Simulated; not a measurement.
**Ca₂Ta₂O₇ — quadrupolar parameters**

The cell is a Materials Project structure (computed, not necessarily an observed phase), taken as it stands.

Space group Fd-3m:1 (No. 227); a = 10.4488 Å.

| site | Wyckoff | site symmetry | x | y | z |
| --- | --- | --- | --- | --- | --- |
| Ca | 16d | .-3m | 0.3750 | 0.3750 | 0.6250 |
| Ta | 16c | .-3m | 0.3750 | 0.3750 | 0.1250 |
| O9 | 48f | 2.mm | 0.5000 | 0.3076 | 0.0000 |
| O17 | 8b | -43m | 0.0000 | 0.0000 | 0.5000 |

One atom of each set is listed; the run and its k-mesh use a cell of 22 atoms with edges of 7.39, 7.39, 7.39 Å.

Computed with an electronic-structure code: DFT, r2SCAN, plane waves and PAW, scalar-relativistic, 500 eV cutoff, Γ-centred 4×4×4 k-points, Fermi–Dirac smearing 0.02 eV.

C_Q = eQV_zz/h, which is 24.18 MHz for Q = 1 b and V_zz = 10²¹ V/m²; η = (V_xx − V_yy)/V_zz.

⁴³Ca: I = 7/2, Q = -40.80 mb; ¹⁸¹Ta: I = 7/2, Q = 3170 mb; 17O: I = 5/2, Q = -25.58 mb. Quadrupole moments are those of Pyykkö's year-2017 table.

Question: Which values are expected at the nuclei?

Answer: 

| site | atoms | first shell | V_zz (10²¹ V/m²) | η | C_Q (MHz) |
| --- | --- | --- | --- | --- | --- |
| Ca | 4 | 8 O at 2.26–2.66 Å | -9.03 | 0.00 | 8.90 |
| Ta | 4 | 6 O at 1.98 Å | 6.50 | 0.00 | 498 |
| O9 | 12 | 2 Ta at 1.98 Å, angle 138°; also 2 Ca at 2.66 Å | 0.89 | 0.67 | -0.549 |
| O17 | 2 | 4 Ca at 2.26 Å | 0.00 | – | 0 |

An axis of threefold or higher order runs through Ca and Ta, so V_zz lies along it and η is zero. O17 sits on a cubic site, where every gradient vanishes. At O9 V_zz runs parallel to the line that joins its two neighbours (within 1°).

Without spin–orbit coupling the gradients at and beside Ta can be off by some per cent, at some sites by more. With these PAW files V_zz is typically within 2 to 3 % of all-electron values, but misses above 10 % occur on Ta.

Time and hardware: the run behind this (22 atoms in its input) needed 27 s of wall time on one thread of Intel Xeon 6975P-C (Granite Rapids). Command: `dft run input.yaml --threads 1 --pin off --max-ram 2560MiB --backend cpu --events-out ev --progress --plain --runs-dir out`. The host was shared, so the time is rough. The program was a development build.
